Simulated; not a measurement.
## WS2: relaxation of cell and atoms with RPBE

The system is WS2, a slab with vacuum.

```xyz
9
Lattice="3.1830 0.0000 0.0000 -1.5915 2.7565 0.0000 0.0000 0.0000 28.5322" Properties=species:S:1:pos:R:3 pbc="T T T"
W     1.5915    0.9188   12.3933
W     1.5915    0.9188   25.2662
W     0.0000    0.0000   18.8109
S     1.5915    0.9188   17.2513
S     0.0000    0.0000   10.8340
S     0.0000    0.0000   23.7059
S     1.5915    0.9188   20.3706
S     0.0000    0.0000   13.9531
S     0.0000    0.0000   26.8256
```

```json
{
 "Program": "unnamed code",
 "Task": "relaxation of cell and atoms",
 "Functional": "RPBE",
 "Potentials or basis": "built-in PAW",
 "Cutoff": "420 eV (not typed: the program's choice for these potentials)",
 "k mesh": "7 × 7 × 1",
 "Occupations": "fermi-dirac, width 0.05 eV",
 "Spin": "no spin polarisation"
}
```

```json
{
  "Relaxed volume": "29.01 Å³/atom",
  "Relaxed cell": "a = 3.210 Å, b = 3.210 Å, c = 29.247 Å, α = 90.00°, β = 90.00°, γ = 120.00°",
  "Space group after relaxing (to 0.05 Å)": "P-6m2 (No. 187)",
  "Energy gained by relaxing": "24.0 meV/atom",
  "Ionic steps": "17",
  "Largest force after relaxing": "0.004 eV/Å",
  "Band gap on the k mesh": "1.95 eV, indirect (least direct gap 2.36 eV)"
}
```

Forces on the atoms (eV/Å):
```
W    0.000  0.000 -0.001
W    0.000  0.000  0.001
W    0.000  0.000  0.000
S    0.000  0.000 -0.004
S    0.000  0.000  0.004
S    0.000  0.000  0.003
S    0.000  0.000  0.004
S    0.000  0.000 -0.003
S    0.000  0.000 -0.004
```

The path:
```csv
step,energy change (eV),largest force (eV/Å),volume (Å³)
1,0.0000,0.4500,250.34
2,-0.1149,0.1150,268.92
3,-0.1773,0.0362,269.78
4,-0.1987,0.0206,274.01
5,-0.2071,0.0189,279.00
6,-0.2089,0.0225,282.09
7,-0.2092,0.0121,283.32
8,-0.2094,0.0035,283.56
9,-0.2098,0.0087,283.35
10,-0.2106,0.0180,281.65
11,-0.2116,0.0058,278.47
12,-0.2128,0.0090,273.04
13,-0.2135,0.0164,270.08
14,-0.2143,0.0097,265.62
15,-0.2147,0.0099,263.31
16,-0.2150,0.0046,261.05
17,-0.2164,0.0044,261.05
```

Final structure:
```
CELL_PARAMETERS angstrom
3.21038 0.00000 0.00000
-1.60519 2.78027 0.00000
0.00000 0.00000 29.24728
ATOMIC_POSITIONS crystal
W 0.66667 0.33333 0.37909
W 0.66667 0.33333 0.93999
W 0.00000 0.00000 0.66009
S 0.66667 0.33333 0.60633
S 0.00000 0.00000 0.32532
S 0.00000 0.00000 0.88622
S 0.66667 0.33333 0.71385
S 0.00000 0.00000 0.43287
S 0.00000 0.00000 0.99377
```

Levels at points of the mesh, in eV from the valence-band top:
```tsv
k point	band 36	band 37	band 38	band 39	band 40	band 41	band 42	band 43
(0.00, 0.00, 0.00)	-1.72	-0.14	-0.07	0.00	2.73	2.73	2.73	2.73
```

Run time: 58 s on 4 threads of Arm Neoverse V1 (shared host), peak memory 0.61 GiB.

Caveat: odd divisions of the mesh miss points on the zone boundary, where band edges often lie, so the gap on the mesh can be too wide; the plane-wave basis is chosen anew once the cell has moved, so the energies of steps on either side of that aren't comparable; spin-orbit coupling is left out, which moves the levels of the heavy elements; the PAW data sets come from PBE, with cores solved anew for the run's functional, which leaves a small shift of forces and pressure; without dispersion, layers of such crystals drift apart on relaxing, which shifts levels and gaps; volumes and pressures include the vacuum.
